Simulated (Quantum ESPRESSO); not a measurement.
TlI under changes of volume

One of the cells (36.991 Å³/atom); the others are scaled copies at fixed shape and fractional positions:

```
CELL_PARAMETERS angstrom
4.19800 0.00000 0.00000
0.00000 4.19800 0.00000
0.00000 0.00000 4.19800
ATOMIC_POSITIONS crystal
Tl 0.00000 0.00000 0.00000
I 0.50000 0.50000 0.50000
```

| Quantity | Value |
| --- | --- |
| Program | Quantum ESPRESSO 7.5 |
| Functional | PBE |
| Potentials or basis | SSSP 1.3 efficiency PBE |
| Cutoff | 748 eV |
| Density cutoff | 5987 eV |
| k mesh | 6 × 6 × 6 |
| Occupations | fermi-dirac, width 0.05 eV |
| Spin | no spin polarisation |

```csv
volume (Å³/atom),energy over the lowest point (meV/atom),pressure (GPa),gap on the mesh (eV)
34.772,34.58,2.6,1.35
35.511,23.13,2.0,1.44
36.251,14.31,1.5,1.52
36.991,7.84,1.0,1.59
37.731,?,?,?
38.471,0.95,0.2,1.72
39.211,0.00,-0.1,1.78
```

Task: What does the run at 37.731 Å³/atom give?

Result: Energy over the lowest point 3.45 meV/atom; pressure 0.6 GPa; gap on the mesh 1.66 eV.

Worked out: A Birch-Murnaghan fit of order 3 (a polynomial in V^(-2/3)) to the other rows has its minimum at 39.31 Å³/atom, just outside them, with B0 = V·E''(V) = 16.1 GPa and B' = 5.7. It gives 3.48 meV/atom at 37.731 Å³/atom, against the run's 3.45, and -dE/dV = 0.7 GPa, against 0.6. A parabola through the other rows of the gap, of slope 3.31 eV per unit of ln V there, gives 1.66 eV, against the run's 1.66.

Energies are extrapolated to zero smearing.

Caveats: spin-orbit coupling is left out, which as a rule narrows the gap of such compounds by several tenths of an eV.

A mesh can miss the band edges.

Timing: 7 timed runs behind this (PBE single point; inputs of 2 atoms) needed 28 to 31 s of wall time each (median 29 s), on one thread of Arm Neoverse V1. Launch command: `OMP_NUM_THREADS=1 pw.x -in pw.in > pw.out`. The hosts were shared with other jobs.
